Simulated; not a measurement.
## MgBr2 under changes of volume

One of the cells (26.232 Å³/atom); the others are scaled copies at fixed shape and fractional positions:

```
Br Mg
1.0
     3.81000    0.00000    0.00000
    -1.90500    3.29956    0.00000
     0.00000    0.00000    6.26000
Br Mg
2 1
Direct
  0.66667 0.33333 0.75000
  0.33333 0.66667 0.25000
  0.00000 0.00000 0.00000
```

```yaml
Program: an electronic-structure code
Functional: r2SCAN
Potentials_or_basis: all-electron LAPW, scalar-relativistic
Cutoff: 174 eV (chosen from the basis error)
Basis_error_allowed: 0.002 eV/atom
k_mesh: 8 × 8 × 5
Occupations: fermi-dirac, width 0.05 eV
Spin: no spin polarisation
```

```csv
volume (Å³/atom),energy over the lowest point (meV/atom),pressure (GPa),gap on the mesh (eV),largest force (eV/Å)
24.658,10.32,2.6,5.43,0.131
25.183,3.69,1.5,5.32,0.242
25.707,?,?,?,?
26.232,0.00,-0.3,5.12,0.441
26.757,2.30,-1.1,5.02,0.530
27.281,6.99,-1.8,4.93,0.613
27.806,13.86,-2.4,4.85,0.690
```

Task: What does the run at 25.707 Å³/atom give?

Result: Energy over the lowest point 0.36 meV/atom; pressure 0.6 GPa; gap on the mesh 5.21 eV; largest force 0.345 eV/Å.

Worked out: A Birch-Murnaghan fit of order 3 (a polynomial in V^(-2/3)) to the other rows has its minimum at 26.04 Å³/atom with B0 = V·E''(V) = 42 GPa and B' = 4.2 at fixed shape and positions, which overstates the stiffness. It gives 0.37 meV/atom at 25.707 Å³/atom, against the run's 0.36, and -dE/dV = 0.5 GPa, against 0.6. A straight line through the other rows of the gap, of slope -4.86 eV per unit of ln V (its deformation potential), gives 5.22 eV, against the run's 5.21.

Energies are extrapolated to zero smearing.

Caveats: an odd mesh through Γ misses points on the zone boundary, where band edges often lie; the cell's inner coordinates are idealised or old, which leaves forces on the atoms. Spin-orbit coupling on Br is left out.

Timing: 7 timed runs behind this (r2SCAN single point; inputs of 3 atoms) took 8.6 to 9 s of wall time each (median 8.7 s), on 2 threads of Arm Neoverse V1. Launch command: `dft run input.yaml --threads 2 --pin off --max-ram 6144MiB --backend cpu --events-out ev --progress --plain --runs-dir out`. The hosts were shared, and the program was a development build.
